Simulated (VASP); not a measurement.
## MnH2O2: equation of state with PBE

The system is MnH2O2.

```
CELL_PARAMETERS angstrom
3.60676 0.00000 0.00000
-1.80338 3.12355 0.00000
0.00000 0.00000 4.46754
ATOMIC_POSITIONS crystal
Mn 0.33333 0.66667 0.97724
O 0.66667 0.33333 0.20694
O 0.00000 0.00000 0.79579
H 0.66667 0.33333 0.42546
H 0.00000 0.00000 0.01704
```

The cell comes from a database or a generator and needn't be the stable form of this composition.

| Quantity | Value |
| --- | --- |
| Program | VASP 6.6.1 |
| Task | equation of state |
| Functional | PBE |
| Potentials or basis | VASP PAW PBE potentials, release 64 (Mn_pv, O, H) |
| Cutoff | 520 eV |
| k mesh | 9 × 9 × 6 |
| Occupations | fermi-dirac, width 0.05 eV |
| Spin | collinear spin, ferromagnetic start |
| Starting moments | [4.0, 0.0, 0.0, 0.0, 0.0] μB |
| Further INCAR settings | ALGO = Normal; EDIFF = 1e-07; NBANDS = 26 |

* Equilibrium volume: 10.02 Å³/atom
* Bulk modulus at fixed shape and positions: 98 GPa
* Pressure derivative of the bulk modulus: 4.1

Energy against volume, from the lowest point:
| volume (Å³/atom) | energy (meV/atom) |
| --- | --- |
| 9.462 | 10.26 |
| 9.664 | 3.98 |
| 9.865 | 0.66 |
| 10.066 | 0.00 |
| 10.267 | 1.77 |
| 10.469 | 5.70 |
| 10.670 | 11.60 |

All runs of the series together: 8.1 min on 1 thread of Intel(R) Xeon(R) 6975P-C (Granite Rapids) (shared host).

Caveat: the cell was scaled at fixed shape and fractional positions, which overstates the stiffness of a crystal with free parameters, most of all of layers and chains.
